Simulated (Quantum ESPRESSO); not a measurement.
# Bi2S2O (P4/nmm) in Quantum ESPRESSO: reference runs

Reference runs on Bi2S2O: the cell as given.

Program: Quantum ESPRESSO 7.5. These are calculated values, not measurements. Logs are shortened: lines on timing, memory, paths and dates and some standing lists are left out, and cuts for length are marked.

## 1. The structure

Symmetry: P4/nmm, No. 129, tetragonal system. The conventional cell has a = 3.954 Å, b = 3.954 Å, c = 14.051 Å, α = 90.00°, β = 90.00°, γ = 90.00°. Bi (site symmetry 4mm) has 4 O at 2.34 Å as nearest neighbours. Around Bi (site symmetry 4mm) lie 5 S at 2.52 to 2.82 Å. Around S (site symmetry 4mm) lie 1 Bi at 2.52 Å. S (site symmetry 4mm) has 4 Bi at 2.82 Å as nearest neighbours. O (site symmetry -4m2) has 4 Bi at 2.34 Å as nearest neighbours.

The cell comes from a database or a generator and needn't be the stable form of this composition.

## 2. Single point, PBE

File pw.in:

```
&CONTROL
  calculation = 'scf'
  prefix = 'pwscf'
  outdir = './tmp'
  pseudo_dir = './pseudo'
  tprnfor = .true.
  tstress = .true.
  disk_io = 'nowf'
/
&SYSTEM
  ibrav = 0
  nat = 10
  ntyp = 3
  ecutwfc = 55
  ecutrho = 440
  nbnd = 62
  occupations = 'smearing'
  smearing = 'fd'
  degauss = 0.00367493
/
&ELECTRONS
  conv_thr = 2d-09
  electron_maxstep = 120
  mixing_beta = 0.5
/
ATOMIC_SPECIES
Bi   208.9804 Bi_pbe_v1.uspp.F.UPF
S     32.0600 s_pbe_v1.4.uspp.F.UPF
O     15.9990 O.pbe-n-kjpaw_psl.0.1.UPF
CELL_PARAMETERS angstrom
   3.9541013900    0.0000000000    0.0000000000
   0.0000000000    3.9541013900    0.0000000000
   0.0000000000    0.0000000000   14.0505795800
ATOMIC_POSITIONS crystal
Bi     0.0000000000    0.5000000000    0.4109068600
Bi     0.5000000000    0.0000000000    0.5890931400
Bi     0.5000000000    0.0000000000    0.1335041700
Bi     0.0000000000    0.5000000000    0.8664958300
S      0.5000000000    0.0000000000    0.3125124800
S      0.0000000000    0.5000000000    0.6874875200
S      0.0000000000    0.5000000000    0.1056865900
S      0.5000000000    0.0000000000    0.8943134100
O      0.5000000000    0.5000000000    0.5000000000
O      0.0000000000    0.0000000000    0.5000000000
K_POINTS automatic
7 7 2 0 0 0
```

Potentials or basis: SSSP 1.3 efficiency PBE.

Started as:

```bash
OMP_NUM_THREADS=1 mpirun -n 2 pw.x -nk 2 -in pw.in > pw.out
```

pw.out:

```text
This program is part of the open-source Quantum ESPRESSO suite
     for quantum simulation of materials; please cite
         "P. Giannozzi et al., J. Phys.:Condens. Matter 21 395502 (2009);
         "P. Giannozzi et al., J. Phys.:Condens. Matter 29 465901 (2017);
         "P. Giannozzi et al., J. Chem. Phys. 152 154105 (2020);
     in publications or presentations arising from this work. More details at

     file O.pbe-n-kjpaw_psl.0.1.UPF: wavefunction(s)  2P renormalized
     Message from routine setup:
     using ibrav=0 with symmetry is DISCOURAGED, use correct ibrav instead
[... 6 lines left out ...]
     --------------------
     sticks:   dense  smooth     PW     G-vecs:    dense   smooth      PW
     Sum        1941     973    285               230853    81681   12543

     Using Slab Decomposition

     bravais-lattice index     =            0
     lattice parameter (alat)  =       7.4722  a.u.
     unit-cell volume          =    1482.4718 (a.u.)^3
     number of atoms/cell      =           10
     number of atomic types    =            3
     number of electrons       =        96.00
     number of Kohn-Sham states=           62
     kinetic-energy cutoff     =      55.0000  Ry
     charge density cutoff     =     440.0000  Ry
     scf convergence threshold =      2.0E-09
     mixing beta               =       0.5000
     number of iterations used =            8  plain     mixing
     Exchange-correlation= SLA  PW   PBX  PBC
                           (   1   4   3   4   0   0   0)

     celldm(1)=   7.472169  celldm(2)=   0.000000  celldm(3)=   0.000000
     celldm(4)=   0.000000  celldm(5)=   0.000000  celldm(6)=   0.000000

     crystal axes: (cart. coord. in units of alat)
               a(1) = (   1.000000   0.000000   0.000000 )
               a(2) = (   0.000000   1.000000   0.000000 )
               a(3) = (   0.000000   0.000000   3.553419 )

     reciprocal axes: (cart. coord. in units 2 pi/alat)
               b(1) = (  1.000000  0.000000  0.000000 )
               b(2) = (  0.000000  1.000000  0.000000 )
               b(3) = (  0.000000  0.000000  0.281419 )

     PseudoPot. # 1 for Bi read from file:
     Bi_pbe_v1.uspp.F.UPF
     Pseudo is Ultrasoft + core correction, Zval = 15.0
     Generated by new atomic code, or converted to UPF format
     Using radial grid of  899 points,  6 beta functions with:
                l(1) =   0
                l(2) =   0
                l(3) =   1
                l(4) =   1
                l(5) =   2
                l(6) =   2
     Q(r) pseudized with  6 coefficients,  rinner =    1.000   1.000   1.000
                                                       1.000   1.000

     PseudoPot. # 2 for S  read from file:
     s_pbe_v1.4.uspp.F.UPF
     Pseudo is Ultrasoft + core correction, Zval =  6.0
     Generated by new atomic code, or converted to UPF format
     Using radial grid of  907 points,  6 beta functions with:
                l(1) =   0
                l(2) =   0
                l(3) =   1
                l(4) =   1
                l(5) =   2
                l(6) =   2
     Q(r) pseudized with  8 coefficients,  rinner =    1.300   1.300   1.300
                                                       1.300   1.300

     PseudoPot. # 3 for O  read from file:
     O.pbe-n-kjpaw_psl.0.1.UPF
     Pseudo is Projector augmented-wave + core cor, Zval =  6.0
     Generated using "atomic" code by A. Dal Corso  v.5.0.99 svn rev. 10869
     Shape of augmentation charge: BESSEL
     Using radial grid of 1095 points,  4 beta functions with:
                l(1) =   0
                l(2) =   0
                l(3) =   1
                l(4) =   1
     Q(r) pseudized with 0 coefficients

     atomic species   valence    mass     pseudopotential
     Bi               15.00   208.98040     Bi( 1.00)
     S                 6.00    32.06000     S ( 1.00)
     O                 6.00    15.99900     O ( 1.00)

     16 Sym. Ops., with inversion, found ( 8 have fractional translation)

   Cartesian axes

     site n.     atom                  positions (alat units)
         1        Bi     tau(   1) = (   0.0000000   0.5000000   1.4601243  )
         2        Bi     tau(   2) = (   0.5000000   0.0000000   2.0932948  )
         3        Bi     tau(   3) = (   0.5000000   0.0000000   0.4743963  )
         4        Bi     tau(   4) = (   0.0000000   0.5000000   3.0790229  )
         5        S      tau(   5) = (   0.5000000   0.0000000   1.1104878  )
         6        S      tau(   6) = (   0.0000000   0.5000000   2.4429313  )
         7        S      tau(   7) = (   0.0000000   0.5000000   0.3755488  )
         8        S      tau(   8) = (   0.5000000   0.0000000   3.1778704  )
         9        O      tau(   9) = (   0.5000000   0.5000000   1.7767096  )
        10        O      tau(  10) = (   0.0000000   0.0000000   1.7767096  )

     number of k points=    20  Fermi-Dirac smearing, width (Ry)=  0.0037
                       cart. coord. in units 2pi/alat
        k(    1) = (   0.0000000   0.0000000   0.0000000), wk =   0.0204082
        k(    2) = (   0.0000000   0.0000000  -0.1407095), wk =   0.0204082
        k(    3) = (   0.0000000   0.1428571   0.0000000), wk =   0.0816327
        k(    4) = (   0.0000000   0.1428571  -0.1407095), wk =   0.0816327
        k(    5) = (   0.0000000   0.2857143   0.0000000), wk =   0.0816327
        k(    6) = (   0.0000000   0.2857143  -0.1407095), wk =   0.0816327
[... 12 lines left out ...]
        k(   19) = (   0.4285714   0.4285714   0.0000000), wk =   0.0816327
        k(   20) = (   0.4285714   0.4285714  -0.1407095), wk =   0.0816327

     Dense  grid:   230853 G-vectors     FFT dimensions: (  50,  50, 180)

     Smooth grid:    81681 G-vectors     FFT dimensions: (  36,  36, 125)

     Check: negative core charge=   -0.000002

     Initial potential from superposition of free atoms

     starting charge      91.9997, renormalised to      96.0000

     negative rho (up, down):  1.643E-01 0.000E+00
     Starting wfcs are   60 randomized atomic wfcs +    2 random wfcs
     Checking if some PAW data can be deallocated...

     Self-consistent Calculation

     iteration #  1     ecut=    55.00 Ry     beta= 0.50
     Davidson diagonalization with overlap
     ethr =  1.00E-02,  avg # of iterations =  6.4

     negative rho (up, down):  1.521E-01 0.000E+00

     total energy              =    -920.36636790 Ry
     estimated scf accuracy    <       2.33085644 Ry

     iteration #  2     ecut=    55.00 Ry     beta= 0.50
     Davidson diagonalization with overlap
     ethr =  2.43E-03,  avg # of iterations =  2.0

     negative rho (up, down):  1.538E-01 0.000E+00

     total energy              =    -920.83171334 Ry
     estimated scf accuracy    <       0.60744883 Ry

     iteration #  3     ecut=    55.00 Ry     beta= 0.50
     Davidson diagonalization with overlap
     ethr =  6.33E-04,  avg # of iterations =  3.9

     negative rho (up, down):  1.546E-01 0.000E+00

     total energy              =    -920.68930135 Ry
     estimated scf accuracy    <       2.78617743 Ry

     iteration #  4     ecut=    55.00 Ry     beta= 0.50
     Davidson diagonalization with overlap
     ethr =  6.33E-04,  avg # of iterations =  3.2
[... 64 lines left out ...]
     negative rho (up, down):  1.555E-01 0.000E+00

     total energy              =    -921.01618000 Ry
     estimated scf accuracy    <       0.00000004 Ry

     iteration # 12     ecut=    55.00 Ry     beta= 0.50
     Davidson diagonalization with overlap
     ethr =  3.90E-11,  avg # of iterations =  2.2

     negative rho (up, down):  1.555E-01 0.000E+00

     total energy              =    -921.01618000 Ry
     estimated scf accuracy    <          6.1E-09 Ry

     iteration # 13     ecut=    55.00 Ry     beta= 0.50
     Davidson diagonalization with overlap
     ethr =  6.38E-12,  avg # of iterations =  2.5

     negative rho (up, down):  1.555E-01 0.000E+00

     End of self-consistent calculation

          k = 0.0000 0.0000 0.0000 ( 10191 PWs)   bands (ev):

   -14.2680 -14.2671 -14.2229 -14.2223 -14.2050 -14.2017 -14.1522 -14.1522
   -14.1490 -14.1490 -14.0790 -13.9235 -13.9176 -13.9176 -13.8936 -13.8932
   -13.8565 -13.8541 -13.8541 -13.8302 -10.3430  -7.9944  -5.4308  -5.0909
    -3.5463  -3.2535  -1.0898   0.2502   0.6615   1.6079   3.5076   3.5076
     4.7210   5.3148   5.3148   5.6522   5.6522   6.0429   6.2542   6.3982
     6.3982   7.1062   7.4906   7.4906   7.5967   7.6720   7.8355   7.8355
    10.0843  10.8252  12.4842  12.6840  12.6840  12.8906  13.4587  13.5425
    13.5425  13.6055  13.9815  13.9815  15.0742  15.0742

          k = 0.0000 0.0000-0.1407 ( 10286 PWs)   bands (ev):

   -14.2680 -14.2672 -14.2229 -14.2223 -14.2050 -14.2017 -14.1522 -14.1522
   -14.1491 -14.1491 -14.0790 -13.9235 -13.9177 -13.9177 -13.8936 -13.8932
   -13.8565 -13.8541 -13.8541 -13.8302 -10.3430  -7.9945  -5.4440  -5.0639
    -3.6573  -3.1380  -1.0925   0.0422   1.0343   1.4220   3.5077   3.5077
     4.6812   5.3041   5.3041   5.6690   5.6690   6.2419   6.2542   6.3942
     6.3942   6.9685   7.4710   7.4710   7.4987   7.6802   7.8532   7.8532
    10.1834  10.9502  12.4205  12.7696  12.7696  12.8986  13.1266  13.2839
    13.2839  13.5764  14.2125  14.2125  15.0185  15.0185

          k = 0.0000 0.1429 0.0000 ( 10213 PWs)   bands (ev):

   -14.2624 -14.2616 -14.2266 -14.2260 -14.2010 -14.1980 -14.1543 -14.1518
   -14.1516 -14.1490 -14.0739 -13.9228 -13.9160 -13.9089 -13.8986 -13.8848
   -13.8733 -13.8693 -13.8453 -13.8322 -10.2125  -8.0788  -5.2721  -4.9387
    -3.4390  -3.1982  -1.2683  -0.0468   0.2253   1.1577   3.5432   3.6385
     4.5238   5.3752   5.5082   5.8389   5.8632   6.2097   6.2505   6.3500
     6.4761   6.7254   7.4241   7.5559   7.5650   7.6954   7.8765   7.8867
    10.7784  11.1987  12.1127  12.2962  12.4273  12.5207  12.8440  12.9011
    13.4471  13.6118  13.6741  14.5096  14.5658  14.6318
[... 168 lines left out ...]
   -14.2733 -14.2733 -14.2075 -14.2075 -14.1713 -14.1712 -14.1628 -14.1627
   -14.1582 -14.1581 -14.0760 -14.0688 -13.8970 -13.8943 -13.8632 -13.8614
   -13.8520 -13.8513 -13.8373 -13.8334  -8.8473  -8.7122  -3.3650  -3.2779
    -3.0015  -2.9721  -1.8839  -1.7501  -0.8132  -0.7297   3.2468   3.4501
     3.5606   3.5866   3.9494   4.1456   4.6720   5.2129   5.8361   5.9599
     6.2616   6.4352   7.0366   7.0442   7.1352   7.1795   7.4429   7.5679
    11.4810  11.6719  12.2851  12.3334  13.0197  13.0323  13.1512  13.2108
    13.6892  13.9619  14.8663  14.9311  14.9383  15.1804

          k = 0.4286 0.4286-0.1407 ( 10258 PWs)   bands (ev):

   -14.2733 -14.2733 -14.2075 -14.2075 -14.1714 -14.1712 -14.1628 -14.1627
   -14.1582 -14.1581 -14.0760 -14.0688 -13.8970 -13.8944 -13.8632 -13.8614
   -13.8520 -13.8513 -13.8373 -13.8334  -8.8473  -8.7122  -3.3634  -3.2791
    -3.0014  -2.9738  -1.8818  -1.7488  -0.7845  -0.7629   3.2176   3.3727
     3.6785   3.7924   3.8461   3.9964   4.7225   5.2509   5.8741   5.9488
     5.9961   6.5105   7.0495   7.1322   7.1440   7.2053   7.4604   7.5501
    11.6065  11.8371  12.1699  12.2707  12.6342  12.7429  13.1294  13.3202
    14.0715  14.0937  14.7206  14.8654  14.9707  15.2700

     the Fermi energy is     9.1135 ev

!    total energy              =    -921.01618000 Ry
     estimated scf accuracy    <          1.0E-10 Ry
     smearing contrib. (-TS)   =      -0.00000014 Ry
     internal energy E=F+TS    =    -921.01617986 Ry

     The total energy is F=E-TS. E is the sum of the following terms:
     one-electron contribution =    -339.68043902 Ry
     hartree contribution      =     228.61414496 Ry
     xc contribution           =    -307.26604641 Ry
     ewald contribution        =    -483.63432951 Ry
     one-center paw contrib.   =     -19.04950987 Ry

     convergence has been achieved in  13 iterations

     negative rho (up, down):  1.555E-01 0.000E+00

     Forces acting on atoms (cartesian axes, Ry/au):

     atom    1 type  1   force =     0.00000000    0.00000000   -0.01491216
     atom    2 type  1   force =     0.00000000    0.00000000    0.01491216
     atom    3 type  1   force =     0.00000000    0.00000000   -0.00282428
     atom    4 type  1   force =     0.00000000    0.00000000    0.00282428
     atom    5 type  2   force =     0.00000000    0.00000000    0.00337905
     atom    6 type  2   force =     0.00000000    0.00000000   -0.00337905
     atom    7 type  2   force =     0.00000000    0.00000000   -0.00147865
     atom    8 type  2   force =     0.00000000    0.00000000    0.00147865
     atom    9 type  3   force =     0.00000000    0.00000000    0.00000000
     atom   10 type  3   force =     0.00000000    0.00000000    0.00000000

     Total force =     0.022089     Total SCF correction =     0.000023

     Computing stress (Cartesian axis) and pressure

     negative rho (up, down):  1.555E-01 0.000E+00
          total   stress  (Ry/bohr**3)                   (kbar)     P=       20.15
   0.00013798   0.00000000   0.00000000           20.30        0.00        0.00
   0.00000000   0.00013798   0.00000000            0.00       20.30        0.00
   0.00000000   0.00000000   0.00013498            0.00        0.00       19.86

=------------------------------------------------------------------------------=
   JOB DONE.
=------------------------------------------------------------------------------=
```

Wall time 2 min (2 MPI ranks of Intel Xeon 6975P-C (Granite Rapids), shared host); peak memory 1.3 GiB.

What came out:

```
Free energy            : -12531.0635 eV
Pressure               : 2.0 GPa
Largest force          : 0.383 eV/Å
Band gap on the k mesh : 1.15 eV, direct
```

Forces on the atoms (eV/Å):
```
Bi   0.000  0.000 -0.383
Bi   0.000  0.000  0.383
Bi   0.000  0.000 -0.073
Bi   0.000  0.000  0.073
S    0.000  0.000  0.087
S    0.000  0.000 -0.087
S    0.000  0.000 -0.038
S    0.000  0.000  0.038
O    0.000  0.000  0.000
O    0.000  0.000  0.000
```

Levels at points of the mesh, in eV from the valence-band top:
| k point | band 44 | band 45 | band 46 | band 47 | band 48 | band 49 | band 50 | band 51 | band 52 | band 53 |
| --- | --- | --- | --- | --- | --- | --- | --- | --- | --- | --- |
| (0.00, 0.00, 0.00) | -1.05 | -0.94 | -0.87 | -0.71 | -0.71 | 1.54 | 2.28 | 3.94 | 4.14 | 4.14 |
| (0.00, 0.00, -0.50) | -1.07 | -1.04 | -0.86 | -0.69 | -0.69 | 1.64 | 2.41 | 3.88 | 4.23 | 4.23 |

Caveat: spin-orbit coupling is left out, which as a rule narrows the gap of such compounds by several tenths of an eV; an odd mesh through Γ misses points on the zone boundary, where band edges often lie; this functional lacks dispersion, which binds the layers, so the pressure and a relaxed spacing across them are unreliable.
